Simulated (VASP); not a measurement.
# BeTe: how does this run end? (self-consistent run)

BeTe, Imm2 (no. 44), 2 atoms in the cell. r2SCANh; PAW potentials Te, Be (PBE set).

INCAR.step1:
```
ISMEAR   = 0              # smearing method
SIGMA    = 0.03           # smearing width, eV
LWAVE    = True           # write WAVECAR
LCHARG   = False          # write CHGCAR
ISIF     = 2              # what is computed and relaxed
PREC     = Accurate       # precision mode
LASPH    = True           # aspherical terms in the spheres
LREAL    = False          # projectors in reciprocal space
ALGO     = Normal         # electronic algorithm
EDIFF    = 1E-5           # SCF threshold, eV
NELM     = 120            # most SCF steps
GGA_COMPAT= False        
ENCUT    = 320            # plane-wave cutoff, eV
EFERMI   = MIDGAP       
GGA      = PE             # functional
NBANDS   = 14             # bands
```

INCAR.step2, as INCAR.step1 but for:
```
- LWAVE = True
- EDIFF = 1E-5
- NELM = 120
- GGA = PE
+ METAGGA = R2SCAN
+ LHFCALC = True
+ AEXX = 0.1
+ LWAVE = False
+ EDIFF = 1E-6
+ NELM = 63
+ LMIXTAU = True
+ PRECFOCK = Normal
+ ISTART = 1
+ NKRED = 5
```

KPOINTS:
```
Automatic mesh
0
Gamma
  4 4 4
  0 0 0
```

POSCAR:
```
BeTe
1.0
    0.0000000000      2.7700000000      2.7977000000
    2.7700000000      0.0000000000      2.7977000000
    2.7700000000      2.7700000000      0.0000000000
Te Be
1 1
Direct
    0.7500000000      0.7500000000      0.7500000000
    0.0072202200      0.0072202200     -0.0072202200
```

Commands (each step's output is kept before the next begins):
```
cat potpaw_PBE.64/Te/POTCAR potpaw_PBE.64/Be/POTCAR > POTCAR
cp INCAR.step1 INCAR
mpirun -np 1 vasp_std > vasp.out
cp INCAR.step2 INCAR
mpirun -np 1 vasp_std > vasp.out
```

## Answer

VASP stops with «internal error in FOCK_FCC: number of k-points incorrect 0 64 5 5 5».

Cause: exchange mesh reduced by a factor that does not divide the mesh. NKRED thins the mesh of the exact exchange, so it has to divide the number of k points along each axis.

Changes that mend it:
```
(step 2)
- NKRED = 5
```

The faulty run was also given a lower NELM, to keep it short.
